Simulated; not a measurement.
The cell is COD entry 9008555, as deposited and not checked against the literature; nothing was relaxed.

Tl: DFT, r2SCAN, all-electron LAPW, scalar-relativistic. What sets it apart from a plain run of this crystal: functional r2scan.

Command: `dft run input.yaml --threads 1 --pin off --max-ram 2048MiB --backend cpu --events-out ev --progress --plain --runs-dir out` The run took about 16 s on 1 thread of a shared machine.

```yaml
crystal:
  lattice:
    - [-1.941, 1.941, 1.941]
    - [1.941, -1.941, 1.941]
    - [1.941, 1.941, -1.941]
  atoms:
    - { symbol: Tl, position: [0.0, 0.0, 0.0] }
kpoints:
  mp_grid: { grid: [13, 13, 13] }
  band_path:
    path:
      - [0.0, 0.0, 0.0]
      - [0.5, -0.5, 0.5]
      - [0.0, 0.0, 0.5]
      - [0.0, 0.0, 0.0]
      - [0.25, 0.25, 0.25]
      - [0.5, -0.5, 0.5]
      - [0.25, 0.25, 0.25]
      - [0.0, 0.0, 0.5]
    npoints: 5
scf:
  occupations: { method: fermi_dirac, width: 0.05 }
hamiltonian:
  xc: r2scan
  pseudopotentials: { kind: all_electron, lapw: { basis_error: 0.00025 } }
output:
  forces: true
  stress: true
  eigenvalues: true
```

Output (standing set-up lines are left out):

```
Functional definition: r2SCAN
  parameter k0 = 0.174
  parameter k1 = 0.065
  parameter a1 = 4.9479
  exchange = r2scan_x(k0 = k0, k1 = k1, a1 = a1)
  correlation = r2scan_c
Basis set: ecut = 200.2676087690089 eV, 201 PW (Γ), exchange–correlation at level 3
Functional: x = r2scan, c = r2scan; τ floored in thin density (d = 2e-4 eV/Å³)
iter 1 solved again at ethr=5.33e-6 eV; its pass at ethr=1.00e-1 eV (dr2=1.87e-3 eV) is discarded
SCF iter   1: F=—  HF=-550841.468455 eV  |F-HF|=—  |Δ(HF+E_count)|=         —  Δρ=2.97e-3  dr2=1.89e-3  dr2_τ=5.99e-1  ethr=5.33e-6  ⟨swp⟩=4.0  Hψ=12688  notcnv=0
preconditioner: auto → Kerker (q_TF=auto, 2.811 Å⁻¹)  [metal: Δε(μ)=0.044 eV  Ē_g=18.248 eV  σ=0.050 eV  W_gap=0.21  n_scr=12 (ndim 8)  ℏωp=24.8 eV  f_vac=0.022  D(μ)=0.72/eV (n_scr^D=0)]
SCF iter   2: F=—  HF=-550841.460990 eV  |F-HF|=—  |Δ(HF+E_count)|=   7.47e-3  Δρ=1.59e-3  dr2=6.31e-4  dr2_τ=2.10e-2  ethr=5.33e-6  ⟨swp⟩=2.9  Hψ=5534  notcnv=0
SCF iter   3: F=—  HF=-550841.461865 eV  |F-HF|=—  |Δ(HF+E_count)|=   8.75e-4  Δρ=1.05e-3  dr2=3.22e-4  dr2_τ=2.31e-2  ethr=1.80e-6  ⟨swp⟩=2.5  Hψ=5463  notcnv=0
SCF iter   4: F=—  HF=-550841.462189 eV  |F-HF|=—  |Δ(HF+E_count)|=         —  Δρ=5.67e-4  dr2=1.13e-4  dr2_τ=2.71e-5  ethr=9.21e-7  ⟨swp⟩=2.9  Hψ=5513  notcnv=0
the basis was enlarged: its passes take 672.0 KiB over the memory plan, 1 of 1 planned eigensolver slots
SCF iter   5: F=—  HF=-550841.462284 eV  |F-HF|=—  |Δ(HF+E_count)|=   9.55e-5  Δρ=3.00e-4  dr2=3.69e-5  dr2_τ=1.23e-6  ethr=3.24e-7  ⟨swp⟩=2.9  Hψ=5505  notcnv=0
iter 6 solved again at ethr=5.61e-9 eV; its pass at ethr=1.06e-7 eV (dr2=1.96e-6 eV) is discarded
SCF iter   6: F=—  HF=-550841.462318 eV  |F-HF|=—  |Δ(HF+E_count)|=   3.35e-5  Δρ=6.76e-5  dr2=1.96e-6  dr2_τ=4.35e-6  ethr=5.61e-9  ⟨swp⟩=2.0  Hψ=9293  notcnv=0
SCF iter   7: F=—  HF=-550841.462318 eV  |F-HF|=—  |Δ(HF+E_count)|=   6.61e-7  Δρ=2.51e-5  dr2=1.69e-7  dr2_τ=3.50e-7  ethr=5.61e-9  ⟨swp⟩=2.3  Hψ=5446  notcnv=0
SCF iter   8: F=-550841.462319 eV  HF=-550841.462319 eV  |F-HF|=1.35e-8  |Δ(HF+E_count)|=   3.32e-7  Δρ=5.73e-6  dr2=9.16e-9  dr2_τ=8.71e-8  ethr=4.82e-10  ⟨swp⟩=3.0  Hψ=5551  notcnv=0
SCF 1 converged in 8 iterations: F = -550841.462319 eV  dr2 = 9.16e-9
NSCF: frozen V_eff on 36 k-points
SCF converged after 8 iterations
Free energy (F): -550841.462319 eV
Harris-Foulkes:  -550841.462319 eV  (|F-HF|=1.35e-8)
Internal energy: -550841.456772 eV  (E = F + TS)
E sigma→0 (E₀):  -550841.459545 eV
Entropy (-TS):   -0.005547 eV (-5.547 meV/atom)
Fermi energy:    15.168290 eV
--- Per-component energies (eV) ---
  E_band       = -1864.404642
  E_kinetic    = 632520.077607
  E_xc         = -10423.919559
  E_electrostatic = -1172937.614820  (all electrons and nuclei)
  E_smearing   = -0.005547  (= −TS)
  E_closure    = 0.000000  (closes the sum)
  Σ components = -550841.462319   (vs F -550841.462319, Δ=0.00e0)
  Basis errors (estimates in eV, not in F): energy 2.2e-4 per atom: plane waves 2.0e-4 (1.3e-4 summed), levels above the bands 3.6e-112, relativity 1.5e-6, radial functions 1.2e-5, core shells 1.5e-8; eigenvalues (radial functions only) 3.2e-5; not estimated: angular momenta, meshes, grids; target (lapw.basis_error) 2.5e-4; muffin-tin radii Tl 1.681 Å
--- Forces (eV/Å), atoms counted from 1 ---
  atom   1  Tl    -0.00000000     0.00000000     0.00000000
  max |Σ_I F_I| component: 2.63e-31 eV/Å
--- Stress (GPa, compression-positive) ---
        0.978801      -0.000000      -0.000000
       -0.000000       0.978801       0.000000
       -0.000000       0.000000       0.978801
  P = ⅓ Tr σ = 0.9788 GPa (9.788 kbar)
--- Band table (eV; the first three rows and the last of 84) ---
  k-point 0: bands = ["-114.2035", "-96.1965", "-96.1964", "-96.1964", "-96.1964", "-96.1963", "-96.1963", "-96.1963", "-58.8014", "-58.8014", "-58.8014", "2.9145", "2.9145", "2.9145", "3.3374", "3.3374", "4.8841", "26.0707", "26.0707", "26.0707", "28.0880", "28.0880"]
  k-point 1: bands = ["-114.2035", "-96.1965", "-96.1964", "-96.1964", "-96.1964", "-96.1963", "-96.1963", "-96.1963", "-58.8019", "-58.8016", "-58.8014", "2.9042", "2.9223", "2.9517", "3.3262", "3.3372", "5.0209", "24.6964", "25.5739", "25.7940", "27.5631", "27.9513"]
  k-point 2: bands = ["-114.2035", "-96.1965", "-96.1964", "-96.1964", "-96.1964", "-96.1963", "-96.1963", "-96.1963", "-58.8034", "-58.8022", "-58.8014", "2.8758", "2.9332", "3.0566", "3.2993", "3.3365", "5.4394", "22.0975", "24.4850", "25.0494", "26.9079", "27.6512"]
  k-point 83: bands = ["-114.2031", "-96.1965", "-96.1964", "-96.1964", "-96.1964", "-96.1963", "-96.1963", "-96.1963", "-58.8088", "-58.8088", "-58.8088", "2.7322", "2.7404", "3.5346", "3.5346", "3.5403", "13.0461", "16.7011", "16.7371", "16.7371", "22.0749", "22.4262"]
```
